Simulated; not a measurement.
## Strain response of PbAu2

These are results of DFT PBEsol, scalar-relativistic, plane waves, PAW, not measurements. (420 eV cutoff, 8×8×8 k-mesh, Gaussian smearing of 0.01 eV, no spin polarisation)

The relaxed crystal:

```
Pb Au
1.0
     0.00000    3.97975    3.97975
     3.97975    0.00000    3.97975
     3.97975    3.97975    0.00000
Pb Au
2 4
Cartesian
  3.9797 3.9797 3.9797
  5.9696 5.9696 5.9696
  0.9949 0.9949 0.9949
  0.9949 2.9848 2.9848
  2.9848 2.9848 0.9949
  2.9848 0.9949 2.9848
```

Deformation: all cell vectors scaled alike, the atoms relaxed, all within the symmetry that the strain leaves. Energies are extrapolated to zero smearing.

Spin–orbit coupling is left out, which can shift energies with elements as heavy as these.

```
strain (%)  ΔE (meV/atom) a (Å) b (Å) c (Å)
      -3.0           62.4  5.459  5.459  5.459
      -2.0           26.4  5.516  5.516  5.516
      -1.0            6.3  5.572  5.572  5.572
      +0.0            0.0  5.628  5.628  5.628
      +1.0            6.2  5.684  5.684  5.684
      +2.0           23.4  5.741  5.741  5.741
      +3.0           50.3  5.797  5.797  5.797
```

Q: What stiffness (1/V) d²E/dε² at zero strain does a cubic fit over all points give?

A: A cubic fit gives (1/V) d²E/dε² = 954 GPa at zero strain (nine times the bulk modulus at fixed shape).

Cost: 7 runs of about 1.1 core-minutes in all, on Arm Neoverse V2 (shared hosts).